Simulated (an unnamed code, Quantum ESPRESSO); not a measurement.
## BP (F-43m): from the cell to the phonon bands

How does BP (F-43m) vibrate, and is this structure a minimum?

Program: Quantum ESPRESSO 7.5. Level of theory: DFT LDA, scalar-relativistic, plane waves, PseudoDojo norm-conserving pseudopotentials. Results are calculated unless marked as measured.

Experimental background.

For BP, zinc blende (metal-flux-grown single crystal, 100 K), “Thermal expansion coefficients of high thermal conducting BAs and BP materials” (2019, arxiv:1906.04101) gives, by single-crystal XRD (Mo K-alpha): lattice constant a (cubic a at 100 K) 4.5383 ± 0.0008 Å.

“Boron phosphide under pressure: in situ study by Raman scattering and X-ray diffraction” (2015, arxiv:1505.05714) reports for BP, zinc blende, by Raman scattering, 514.5 nm, backscattering (synthetic BP; powder or crystal not specified, 300 K): Raman mode (TO at Gamma (T2), ambient spectrum) 794 cm⁻¹ [very weak band; the pressure fit in the same paper quotes about 797 cm-1].

Most raw output is cut from this account.

**1. The starting structure**

The structure is cubic, space group F-43m (No. 216). The conventional cell has a = 4.538 Å, b = 4.538 Å, c = 4.538 Å, α = 90.00°, β = 90.00°, γ = 90.00°. B has 4 P at 1.97 Å nearest. Nearest to P lie 4 B at 1.97 Å. Farther neighbours are not listed.

Coordinates:

```cif
data_structure
_symmetry_space_group_name_H-M 'F-43m'
_symmetry_Int_Tables_number 216
_cell_length_a 4.5380
_cell_length_b 4.5380
_cell_length_c 4.5380
_cell_angle_alpha 90.000
_cell_angle_beta 90.000
_cell_angle_gamma 90.000
_cell_volume 93.45
loop_
_atom_site_label
_atom_site_type_symbol
_atom_site_symmetry_multiplicity
_atom_site_Wyckoff_symbol
_atom_site_fract_x
_atom_site_fract_y
_atom_site_fract_z
_atom_site_occupancy
B1 B 4 a 0.00000 0.00000 0.00000 1
P1 P 4 d 0.25000 0.25000 0.75000 1
```

**2. A probe with smearing**

A cheap run with smearing and empty bands tells whether the crystal has a gap, which decides between fixed occupations and smearing later on.

Input file probe.in:

```
 &control
    calculation='scf',
    prefix='x',
    outdir='./tmp',
    pseudo_dir='./pseudo',
    tprnfor=.true.,
    tstress=.true.,
    verbosity='high',
 /
 &system
    ibrav=0,
    nat=2,
    ntyp=2,
    ecutwfc=76.0,
    occupations='smearing',
    smearing='gaussian',
    degauss=0.01,
 /
 &electrons
    conv_thr=1.0d-07,
    mixing_beta=0.7,
    electron_maxstep=100,
 /
ATOMIC_SPECIES
 B      10.8100  B.upf
 P      30.9738  P.upf
CELL_PARAMETERS angstrom
    -2.269000000    0.000000000    2.269000000
     0.000000000    2.269000000    2.269000000
    -2.269000000    2.269000000    0.000000000
ATOMIC_POSITIONS crystal
 B      0.000000000   0.000000000   0.000000000
 P      0.250000000   0.250000000   0.250000000
K_POINTS automatic
 6 6 6 0 0 0
```

The run is started by

```
> OMP_NUM_THREADS=1 mpirun -n 8 pw.x -nk 8 -in probe.in > probe.out
```

Read from the output:

```yaml
volume_per_atom: 11.68 Å³
pressure: -5.467 GPa
gap_on_the_k_mesh: 1.315 eV
```

A gap of 1.3 eV opens on this mesh, so the crystal is taken as an insulator; the start stands at -5.5 GPa.

**3. Relaxing the cell and atoms**

The harmonic expansion starts where the forces on the atoms vanish, and stress shifts the frequencies, so cell and atoms are relaxed with tight thresholds.

Input file relax.in:

```
 &control
    calculation='vc-relax',
    prefix='x',
    outdir='./tmp',
    pseudo_dir='./pseudo',
    tprnfor=.true.,
    tstress=.true.,
    forc_conv_thr=2.0d-05,
    etot_conv_thr=1.0d-07,
    nstep=40,
 /
 &system
    ibrav=0,
    nat=2,
    ntyp=2,
    ecutwfc=76.0,
    occupations='fixed',
    nbnd=6,
 /
 &electrons
    conv_thr=1.0d-11,
    mixing_beta=0.7,
    electron_maxstep=100,
 /
 &ions
 /
 &cell
    press_conv_thr=0.2,
 /
ATOMIC_SPECIES
 B      10.8100  B.upf
 P      30.9738  P.upf
CELL_PARAMETERS angstrom
    -2.269000000    0.000000000    2.269000000
     0.000000000    2.269000000    2.269000000
    -2.269000000    2.269000000    0.000000000
ATOMIC_POSITIONS crystal
 B      0.000000000   0.000000000   0.000000000
 P      0.250000000   0.250000000   0.250000000
K_POINTS automatic
 12 12 12 0 0 0
```

The run is started by

```
> OMP_NUM_THREADS=1 mpirun -n 8 pw.x -nk 8 -in relax.in > relax.out
```

The steps of the relaxation:

| step | energy less that of the first step (eV) | largest force (eV/Å) | pressure (GPa) | volume (Å³) |
| --- | --- | --- | --- | --- |
| 1 | 0.0000 | 0.0000 | -5.59 | 23.36 |
| 2 | -0.0137 | 0.0000 | -0.93 | 22.70 |
| 3 | -0.0140 | 0.0000 | 0.04 | 22.58 |
| 4 | -0.0140 | 0.0000 | 0.00 | 22.58 |
| 5 | -0.0138 | 0.0000 | -0.01 | 22.58 |

| conventional cell, symmetrised | before | after | change |
| --- | --- | --- | --- |
| a (Å) | 4.538 | 4.487 | -1.1 % |
| b (Å) | 4.538 | 4.487 | -1.1 % |
| c (Å) | 4.538 | 4.487 | -1.1 % |
| volume (Å³/atom) | 11.68 | 11.29 | -3.3 % |

Final coordinates:

```
CELL_PARAMETERS angstrom
-2.24341 0.00000 2.24341
0.00000 2.24341 2.24341
-2.24341 2.24341 0.00000
ATOMIC_POSITIONS crystal
B 0.00000 0.00000 0.00000
P 0.25000 0.25000 0.25000
```

The last row of the table of steps is pw.x's closing run on a basis chosen anew for the final cell, so its energy can jump.

Numbers from this step:

```
volume per atom   : 11.29 Å³
pressure          : -0.01400 GPa
gap on the k-mesh : 1.157 eV
```

The volume changes by -3.3 % from the cell with which this run began.

**4. Self-consistent run for the response**

The response is built on this ground state, so it is converged far tighter than an energy would need. With a gap, occupations are fixed, which also allows the response to an electric field.

Input file scf.in:

```
 &control
    calculation='scf',
    prefix='x',
    outdir='./tmp',
    pseudo_dir='./pseudo',
    tprnfor=.true.,
    tstress=.true.,
 /
 &system
    ibrav=0,
    nat=2,
    ntyp=2,
    ecutwfc=76.0,
    occupations='fixed',
    nbnd=6,
 /
 &electrons
    conv_thr=1.0d-12,
    mixing_beta=0.7,
    electron_maxstep=100,
 /
ATOMIC_SPECIES
 B      10.8100  B.upf
 P      30.9738  P.upf
CELL_PARAMETERS angstrom
    -2.243406875    0.000000000    2.243406875
     0.000000000    2.243406875    2.243406875
    -2.243406875    2.243406875    0.000000000
ATOMIC_POSITIONS crystal
 B      0.000000000   0.000000000   0.000000000
 P      0.250000000   0.250000000   0.250000000
K_POINTS automatic
 12 12 12 0 0 0
```

The run is started by

```
> OMP_NUM_THREADS=1 mpirun -n 8 pw.x -nk 8 -in scf.in > scf.out
```

The cell stands at -0.014 GPa, close enough for phonons.

**5. Phonons on a q mesh**

Linear response treats each wavevector in the unit cell, with no supercell; the 4×4×4 mesh fixes the range of the force constants to be had.

Input file ph.in:

```
phonons
 &inputph
    prefix='x',
    outdir='./tmp',
    fildyn='x.dyn',
    tr2_ph=1.0d-18,
    epsil=.true.,
    ldisp=.true.,
    nq1=4,
    nq2=4,
    nq3=4,
 /
```

The run is started by

```
> OMP_NUM_THREADS=1 mpirun -n 8 ph.x -nk 8 -in ph.in > ph.out
```

This step gave:

| Quantity | Value |
| --- | --- |
| miss of the charge sum rule | 0.003640 e |
| largest acoustic frequency at the zone centre before the sum rule | -0.65 cm⁻¹ |
| highest optical zone-centre mode (no LO-TO term) | 821.4 cm⁻¹ |
| lowest optical zone-centre mode | 821.4 cm⁻¹ |
| mean high-frequency dielectric constant | 9.159 |
| largest Born charge in size (third of the trace) | 0.6457 e |
| lowest mode on the q mesh (acoustic ones at the zone centre apart) | 179.0 cm⁻¹ |

Frequencies (cm⁻¹) at each irreducible wavevector; negative means imaginary. Frequencies by wavevector:

| q (fractions) | star | mode 1 | mode 2 | mode 3 | mode 4 | mode 5 | mode 6 |
| --- | --- | --- | --- | --- | --- | --- | --- |
| 0 0 0 | 1 | -0.65 | -0.65 | -0.65 | 821.4 | 821.4 | 821.4 |
| 0 0 0.25 | 8 | 179 | 179 | 352.3 | 795.1 | 795.1 | 810.7 |
| 0 0 -0.5 | 4 | 223.8 | 223.8 | 518.1 | 776 | 782.9 | 782.9 |
| 0 0.25 0.25 | 6 | 241.2 | 241.2 | 368.2 | 766.1 | 766.1 | 823.7 |
| 0 0.25 -0.5 | 24 | 284.8 | 367.8 | 465.4 | 718.5 | 747.2 | 805.8 |
| 0 0.25 -0.25 | 12 | 263 | 358.1 | 418.9 | 730.4 | 758.7 | 807.8 |
| 0 -0.5 -0.5 | 3 | 313 | 313 | 536.9 | 729.9 | 729.9 | 804.4 |
| 0.25 -0.5 -0.25 | 6 | 370.6 | 417.7 | 444.4 | 684 | 730 | 802.3 |

Born charge (rows field, columns displacement), before the sum rule (e), principal values of the symmetric part by kind of site:

| atom | atoms with these values | low | middle | high | mean |
| --- | --- | --- | --- | --- | --- |
| B1 | 1 | -0.6457 | -0.6457 | -0.6457 | -0.6457 |
| P2 | 1 | 0.6421 | 0.6421 | 0.6421 | 0.6421 |

In full for P2:

```
0.6421 0.0000 0.0000
0.0000 0.6421 0.0000
0.0000 0.0000 0.6421
```

High-frequency dielectric tensor:

```
9.16 0.00 0.00
0.00 9.16 0.00
0.00 0.00 9.16
```

The acoustic modes at Γ come out as far as 0.7 cm⁻¹ from zero, where they should vanish, a small numerical error; the Born charges miss their sum rule by 0.0036 e, which is good.

**6. Fourier transform to real space**

The dynamical matrices of the mesh are Fourier-transformed to force constants in real space, after the long-range dipole part is taken out.

Input file q2r.in:

```
 &input
    fildyn='x.dyn',
    zasr='crystal',
    flfrc='x.fc',
 /
```

The run is started by

```
> q2r.x < q2r.in > q2r.out
```

**7. Interpolated phonon bands**

From the force constants any wavevector is cheap; points of the mesh come back as solved, but for the sum rule and, in polar crystals, the LO-TO term at Γ; the rest is interpolation.

Input file matdyn.in:

```
 &input
    asr='crystal',
    flfrc='x.fc',
    flfrq='x.freq',
    flvec='x.modes',
    q_in_band_form=.true.,
    q_in_cryst_coord=.true.,
 /
8
  0.0000000   0.0000000   0.0000000  12  ! GAMMA
  0.0000000   0.5000000   0.5000000  12  ! X
  0.0000000   0.6250000   0.3750000   1  ! U
 -0.3750000   0.3750000   0.0000000  12  ! K
  0.0000000   0.0000000   0.0000000  12  ! GAMMA
  0.0000000   0.5000000  -0.0000000  12  ! L
 -0.2500000   0.5000000   0.2500000  12  ! W
  0.0000000   0.5000000   0.5000000   1  ! X
```

The run is started by

```
> matdyn.x -in matdyn.in > matdyn.out
```

This step gave:

| Quantity | Value |
| --- | --- |
| lowest frequency on the path | 0 cm⁻¹ |

Matdyn.x, sum rule crystal. The phonon branches at the labelled points (cm⁻¹):

| point | branch 1 | branch 2 | branch 3 | branch 4 | branch 5 | branch 6 |
| --- | --- | --- | --- | --- | --- | --- |
| Γ | 0 | 0 | 0 | 821 | 821 | 829 |
| halfway | 241 | 241 | 368 | 766 | 766 | 824 |
| X | 313 | 313 | 537 | 730 | 730 | 804 |
| halfway | 313 | 346 | 521 | 717 | 731 | 805 |
| U | 310 | 405 | 480 | 692 | 734 | 809 |
| jump to K | 310 | 405 | 480 | 692 | 734 | 809 |
| halfway | 216 | 285 | 364 | 772 | 780 | 807 |
| Γ | 0 | 0 | 0 | 821 | 821 | 829 |
| halfway | 179 | 179 | 352 | 795 | 795 | 811 |
| L | 224 | 224 | 518 | 776 | 783 | 783 |
| halfway | 289 | 348 | 481 | 711 | 754 | 805 |
| W | 371 | 418 | 444 | 684 | 730 | 802 |
| halfway | 341 | 350 | 506 | 708 | 730 | 804 |
| X | 313 | 313 | 537 | 730 | 730 | 804 |

All branches are real along the path.

**8. Sums over the zone**

Sums over the zone need many more wavevectors than were solved, so the interpolation is sampled on a dense mesh.

Input file matdyn.in:

```
 &input
    asr='crystal',
    flfrc='x.fc',
    dos=.true.,
    fldos='x.dos',
    nk1=17,
    nk2=17,
    nk3=17,
    deltaE=1.0,
 /
```

The run is started by

```
> matdyn.x -in matdyn.in > matdyn.out
```

Numbers from this step:

| Item | Value |
| --- | --- |
| share of modes beyond 3i cm⁻¹ on the dense interpolated mesh | 0 |
| zero-point energy per atom | 102.8 meV |
| heat capacity at 300 K | 14.48 J/(mol atoms K) |
| vibrational entropy at 300 K | 9.869 J/(mol atoms K) |

The phonon density of states has structure finer than the step of the table below, so its rows give means over 25 cm⁻¹, whole bins alone (the curve runs from 0 to 830 cm⁻¹). Peaks (cm⁻¹: height): total 315.0: 0.0165, 735.0: 0.0332, 805.0: 0.119; B 735.0: 0.0274, 805.0: 0.105; P 315.0: 0.0135, 465.0: 0.0135, 735.0: 0.00577, 805.0: 0.0139.

Tetrahedra. The phonon density of states by wavenumber; means over each step; values in 1/cm⁻¹/cell:

| wavenumber (cm⁻¹) | total | B | P |
| --- | --- | --- | --- |
| 25 | 1.4e-5 | 2.0e-6 | 1.0e-5 |
| 50 | 9.2e-5 | 2.6e-5 | 7.0e-5 |
| 75 | 2.7e-4 | 7.1e-5 | 1.9e-4 |
| 100 | 5.6e-4 | 1.4e-4 | 4.2e-4 |
| 125 | 9.1e-4 | 2.3e-4 | 6.8e-4 |
| 150 | 0.00149 | 3.7e-4 | 0.00112 |
| 175 | 0.00230 | 5.5e-4 | 0.00174 |
| 200 | 0.00372 | 8.7e-4 | 0.00285 |
| 225 | 0.00747 | 0.00169 | 0.00578 |
| 250 | 0.00989 | 0.00215 | 0.00774 |
| 275 | 0.0111 | 0.00228 | 0.00884 |
| 300 | 0.0137 | 0.00260 | 0.0111 |
| 325 | 0.0129 | 0.00226 | 0.0106 |
| 350 | 0.00913 | 0.00145 | 0.00769 |
| 375 | 0.00750 | 0.00110 | 0.00640 |
| 400 | 0.00739 | 1.0e-3 | 0.00639 |
| 425 | 0.00459 | 5.7e-4 | 0.00402 |
| 450 | 0.0104 | 7.1e-4 | 0.00969 |
| 475 | 0.0108 | 5.5e-4 | 0.0103 |
| 500 | 0.00477 | 1.5e-4 | 0.00462 |
| 525 | 0.00100 | 1.9e-5 | 9.8e-4 |
| 550 | 3.0e-6 | 0 | 3.0e-6 |
| 575 | 0 | 0 | 0 |
| 600 | 0 | 0 | 0 |
| 625 | 0 | 0 | 0 |
| 650 | 0 | 0 | 0 |
| 675 | 7.4e-4 | 7.3e-4 | 1.1e-5 |
| 700 | 0.0105 | 0.0100 | 5.4e-4 |
| 725 | 0.0178 | 0.0153 | 0.00258 |
| 750 | 0.0249 | 0.0203 | 0.00465 |
| 775 | 0.0185 | 0.0145 | 0.00397 |
| 800 | 0.0393 | 0.0338 | 0.00554 |

Harmonic thermodynamic functions per atom, summed over the density of states scaled to three modes an atom; melting is ignored. Thermodynamic functions:

| T (K) | F_vib (meV/atom) | S (J/mol-atom/K) | C_V (J/mol-atom/K) |
| --- | --- | --- | --- |
| 0 | 102.8 | 0 | 0 |
| 50 | 102.7 | 0.097 | 0.367 |
| 100 | 102.5 | 1.023 | 2.91 |
| 200 | 99.5 | 5.045 | 9.351 |
| 300 | 91.78 | 9.869 | 14.48 |
| 400 | 79.1 | 14.53 | 17.83 |
| 500 | 61.81 | 18.75 | 19.92 |
| 600 | 40.39 | 22.51 | 21.25 |
| 700 | 15.3 | 25.86 | 22.13 |
| 800 | -13.08 | 28.85 | 22.73 |
| 900 | -44.41 | 31.56 | 23.17 |
| 1000 | -78.41 | 34.02 | 23.49 |

At 300 K the heat capacity has reached 58 % of the Dulong-Petit value.

**9. Modes with the sum rule**

A rigid shift of the crystal must cost nothing, but grids and finite bases break this; the acoustic sum rule is imposed before the matrix is diagonalised again. With Born charges the intensities follow, and the static dielectric tensor.

Input file dynmat.in:

```
 &input
    fildyn='x.dyn1',
    asr='simple',
    fileig='dynmat.eig',
    lperm=.true.,
 /
```

The run is started by

```
> dynmat.x -in dynmat.in > dynmat.out
```

Numbers from this step:

| Item | Value |
| --- | --- |
| mean static dielectric constant | 9.326 |

Unit eigenvectors of the mass-weighted matrix after the sum rule; no LO-TO term. The modes at Γ (shares of kinetic energy by element, %):

| mode | frequency (cm⁻¹) | symmetry | B % | P % |
| --- | --- | --- | --- | --- |
| 1 | 0.0 | acoustic | 26 | 74 |
| 2 | 0.0 | acoustic | 26 | 74 |
| 3 | 0.0 | acoustic | 26 | 74 |
| 4 | 821.4 | T2 | 74 | 26 |
| 5 | 821.4 | T2 | 74 | 26 |
| 6 | 821.4 | T2 | 74 | 26 |

Displacements in mode 5 (821.4 cm⁻¹), the largest set to 1:
```
B1   0.32  1.00  0.00
P2  -0.11 -0.35  0.00
```

Degenerate modes summed, no LO-TO term. Infrared lines, with heights relative to the strongest:

| position (cm⁻¹) | lines merged | label | IR intensity, relative |
| --- | --- | --- | --- |
| 821 | 3 | T2 | 100 |

Static dielectric tensor (ions relaxed, fixed cell):

```
9.33 0.00 0.00
0.00 9.33 0.00
0.00 0.00 9.33
```

The rule moves no optical mode by more than 0.1 cm⁻¹.

**10. Sum rules set otherwise (asr crystal)**

The rule can be imposed in more than one way; the choices should agree where the raw error is small.

Input file dynmat.in:

```
 &input
    fildyn='x.dyn1',
    asr='crystal',
    fileig='dynmat.eig',
    lperm=.true.,
 /
```

The run is started by

```
> dynmat.x -in dynmat.in > dynmat.out
```

Zone-centre frequencies as printed; negative means imaginary. Modes:

| mode | frequency (cm⁻¹) |
| --- | --- |
| 1 | 0 |
| 2 | 0 |
| 3 | 0 |
| 4 | 821.4 |
| 5 | 821.4 |
| 6 | 821.4 |

Against the first rule no mode moves by more than 0.1 cm⁻¹.

**11. Sum rules set otherwise (asr no)**

Without the rule the raw error of the acoustic modes shows.

Input file dynmat.in:

```
 &input
    fildyn='x.dyn1',
    asr='no',
    fileig='dynmat.eig',
    lperm=.true.,
 /
```

The run is started by

```
> dynmat.x -in dynmat.in > dynmat.out
```

Numbers from this step:

```yaml
mean_static_dielectric_constant: 9.327
```

Zone-centre frequencies as printed; negative means imaginary. Modes:

| mode | frequency (cm⁻¹) |
| --- | --- |
| 1 | -0.65 |
| 2 | -0.65 |
| 3 | -0.65 |
| 4 | 821.4 |
| 5 | 821.4 |
| 6 | 821.4 |

Against the first rule no mode moves by more than 0.7 cm⁻¹.

**12. Modes along a direction of q (1 0 0)**

A longitudinal polar mode sets up a macroscopic field that stiffens it; the term hangs on the direction from which q goes to zero.

Input file dynmat.in:

```
 &input
    fildyn='x.dyn1',
    asr='simple',
    fileig='dynmat.eig',
    q(1)=1.0,
    q(2)=0.0,
    q(3)=0.0,
 /
```

The run is started by

```
> dynmat.x -in dynmat.in > dynmat.out
```

Read from the output:

```
highest mode moved by the LO-TO term : 828.8 cm⁻¹
```

Zone-centre frequencies as printed; negative means imaginary. Modes:

| mode | frequency (cm⁻¹) |
| --- | --- |
| 1 | 0 |
| 2 | 0 |
| 3 | 0 |
| 4 | 821.4 |
| 5 | 821.4 |
| 6 | 828.8 |

The field moves one mode, from 821 to 829 cm⁻¹; the others stay.

**13. The dispersion under another sum rule (asr all)**

The sum rule corrects the force constants themselves, so it can shift branches at any wavevector, low ones most.

Input file matdyn.in:

```
 &input
    asr='all',
    flfrc='x.fc',
    flfrq='x.freq',
    flvec='x.modes',
    q_in_band_form=.true.,
    q_in_cryst_coord=.true.,
 /
8
  0.0000000   0.0000000   0.0000000   8  ! GAMMA
  0.0000000   0.5000000   0.5000000   8  ! X
  0.0000000   0.6250000   0.3750000   1  ! U
 -0.3750000   0.3750000   0.0000000   8  ! K
  0.0000000   0.0000000   0.0000000   8  ! GAMMA
  0.0000000   0.5000000  -0.0000000   8  ! L
 -0.2500000   0.5000000   0.2500000   8  ! W
  0.0000000   0.5000000   0.5000000   1  ! X
```

The run is started by

```
> matdyn.x -in matdyn.in > matdyn.out
```

At the labelled points the branches move by no more than 0.1 cm⁻¹. The log warns that this rule wants the long-range part of the force constants stored apart (write_lr, read_lr) in a polar crystal, which was not done.

**14. Cross-check with the unnamed code**

A second program on the same cell, potentials, cutoff and meshes tests the implementation of the phonon response, not its convergence. Its field response is summed in its own way. Its k mesh is centred on Γ.

This step: DFT LDA, scalar-relativistic, plane waves, PseudoDojo norm-conserving pseudopotentials (unnamed code).

Input file input.yaml:

```yaml
crystal:
  lattice:
    - [-2.243406875, 0.0, 2.243406875]
    - [0.0, 2.243406875, 2.243406875]
    - [-2.243406875, 2.243406875, 0.0]
  atoms:
    - { symbol: B, position: [0.0, 0.0, 0.0] }
    - { symbol: P, position: [0.25, 0.25, 0.25] }
kpoints:
  mp_grid: { grid: [12, 12, 12] }
hamiltonian:
  xc: lda
  pseudopotentials: { kind: nc, accuracy: standard }
scf:
  occupations: { method: fixed }
output:
  eigenvalues: true
basis:
  ecutwfc: 1034.033
phonons:
  method: dfpt
  dielectric: true
  rigid_motions: translations
  qmesh: [4, 4, 4]
  temperatures: { t_max: 1000, t_step: 50 }
  qpath:
    path:
      - [[0.0, 0.0, 0.0], [0.0, 0.5, 0.5], [0.0, 0.625, 0.375]]
      - [[-0.375, 0.375, 0.0], [0.0, 0.0, 0.0], [0.0, 0.5, 0.0], [-0.25, 0.5, 0.25], [0.0, 0.5, 0.5]]
    npoints: 12
```

The run is started by

```
> dft run input.yaml --threads 8 --pin off --max-ram 16384MiB --backend cpu --events-out ev --progress --plain --runs-dir out
```

Elapsed: 93 s, on 8 threads; peak memory 2.5 GiB; 10 min of CPU time.

This step gave:

- sum-rule residual before enforcement: 6.03e-5 eV/Å²
- miss of the charge sum rule: 1.05e-5 e
- estimated error of the dielectric tensor: 0.02616
- estimated error of the Born charges: 0.005329 e
- mean frequency: 553.4 cm⁻¹
- Debye temperature (second moment): 1110 K
- logarithmic mean frequency: 498.4 cm⁻¹
- mean high-frequency dielectric constant: 9.137
- largest Born charge in size (third of the trace): 0.6438 e
- mean static dielectric constant: 9.304
- zero-point energy per atom: 102.9 meV
- heat capacity at 300 K: 14.46 J/(mol atoms K)
- vibrational entropy at 300 K: 9.861 J/(mol atoms K)

Transverse modes. Lines of the infrared spectrum (strongest = 100):

| position (cm⁻¹) | label | IR intensity ((D/Å)²/amu), degenerate modes summed, relative |
| --- | --- | --- |
| 821 | T2 | 100 |

[end of part 1 of 2]

[Host names and launcher messages were left out of these logs when they were recorded.]

[Logs are printed without paths, hosts, clocks, repeated set-up lines and the standing remarks that a program may print on its own settings, such as how far it seeks lower states.]

[Hosts, paths, dates, database ids (printed as entryN), source tags and the programs' standing remarks are cut or masked in the printed files.]
